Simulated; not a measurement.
Level of theory: DFT PBE, scalar-relativistic, plane waves, PAW. Settings: cutoff 420 eV, Γ-centred meshes spaced at most about 0.3 Å⁻¹ (2π included), Gaussian smearing. No spin polarisation.

These are static total energies at zero pressure.

Two forms of Rb2PdC2 were relaxed alike.

1.

```yaml
crystal:
  lattice:
    - [5.46274, 0.00000, 0.00000]
    - [-2.73137, 4.73087, 0.00000]
    - [0.00000, 0.00000, 5.29012]
  atoms:
    - { symbol: Rb, position: [0.33333, 0.66667, 0.27904] }
    - { symbol: Rb, position: [0.66667, 0.33333, 0.72096] }
    - { symbol: Pd, position: [0.00000, 0.00000, 0.00000] }
    - { symbol: C, position: [0.00000, 0.00000, 0.37984] }
    - { symbol: C, position: [0.00000, 0.00000, 0.62016] }
```

2.

```yaml
crystal:
  lattice:
    - [3.02424, -4.88885, 0.00000]
    - [3.02424, 4.88885, 0.00000]
    - [0.00000, 0.00000, 10.30463]
  atoms:
    - { symbol: Rb, position: [0.50000, 0.50000, 0.00000] }
    - { symbol: Rb, position: [0.50000, 0.50000, 0.50000] }
    - { symbol: Rb, position: [0.24128, 0.75872, 0.25000] }
    - { symbol: Rb, position: [0.75872, 0.24128, 0.75000] }
    - { symbol: Pd, position: [0.00000, 0.00000, 0.00000] }
    - { symbol: Pd, position: [0.00000, 0.00000, 0.50000] }
    - { symbol: C, position: [0.94166, 0.05834, 0.31178] }
    - { symbol: C, position: [0.05834, 0.94166, 0.81178] }
    - { symbol: C, position: [0.94166, 0.05834, 0.18822] }
    - { symbol: C, position: [0.05834, 0.94166, 0.68822] }
```

Problem. Which would you expect to be lower, and how large is the difference?

Solution. Cell 1 is lower, by 161 meV/atom. Cell 1 has space group P-3m1 (No. 164), 27.3 Å³/atom and a gap of 1.54 eV on its mesh; cell 2 has space group Cmcm (No. 63), 30.5 Å³/atom and a gap of 1.35 eV. Counting C atoms around Pd and Rb (those within 1.25 times the shortest such distance or 1.15 times the sum of covalent radii, 1.27 where that leaves under three; a plus sign parts nearer from farther groups; the shortest distance is added where it exceeds 1.18 times the sum of covalent radii; a slash parts the counts of unlike sites), cell 1 has Rb 3+3, Pd 2 and cell 2 has Rb 2+4/4+4 from 3.6 Å, Pd 2. Cell 1 and cell 2 both hold C–C pairs. The denser one is the lower, and pressure would at first widen the difference. Origin: cell 1, reached from a cell as deposited in COD, among other starts; cell 2, invented.

Kohn–Sham gaps at this level usually fall short of measured ones. Cells relaxed within their symmetry can be saddle points.
